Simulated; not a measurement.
# ZnNi: strain energy, fitted

ZnNi, P4/mmm, a = 2.669 Å, c = 3.221 Å. The structure is a COD entry; whether it is the stable form wasn't checked. The program: PBEsol, PAW, 420 eV, Γ-centred 20×20×16 mesh on 2 atoms, Gaussian smearing 0.10 eV; no spin polarisation. Series: uniaxial strain along a, with b, c and atoms relaxed; x is the strain in per cent. y is the free energy over the unstrained cell, V0 = 11.468 Å³/atom.

| x (%) | y (meV/atom) |
| --- | --- |
| -3.0 | 4.91 |
| -2.0 | 2.06 |
| -1.0 | 0.48 |
| 0.0 | 0.00 |
| 1.0 | ? |
| 2.0 | 1.85 |
| 3.0 | 3.89 |

Q: Fit y = c2 x² + c3 x³ to the other rows, turn c2 into a modulus, and predict the missing energy.

A: Least squares on the rows shown. y = 0.4887 x² − 0.01841 x³. In eV per unit strain² c2 is 4.887; this is Young's modulus along the axis (E = ½ Y V0 ε²): 2 × 4.887 × 160.2 / (11.468) = 137 GPa. At x = 1.0 the fit asked for gives 0.47 meV/atom. The run gave 0.49 meV/atom, so the fit is 0.02 meV/atom too low, within the rms miss on the fitted rows (0.03 meV/atom).

Wall times with 2 atoms in the input, where recorded: PBEsol single point, 11 s on one thread of Arm Neoverse V2; PBEsol cell relaxation (6 runs), 3.2 min each on one thread of Arm Neoverse V1. The times give a sense of scale, and aren't a controlled comparison. The hosts were shared, and the program was a development build.
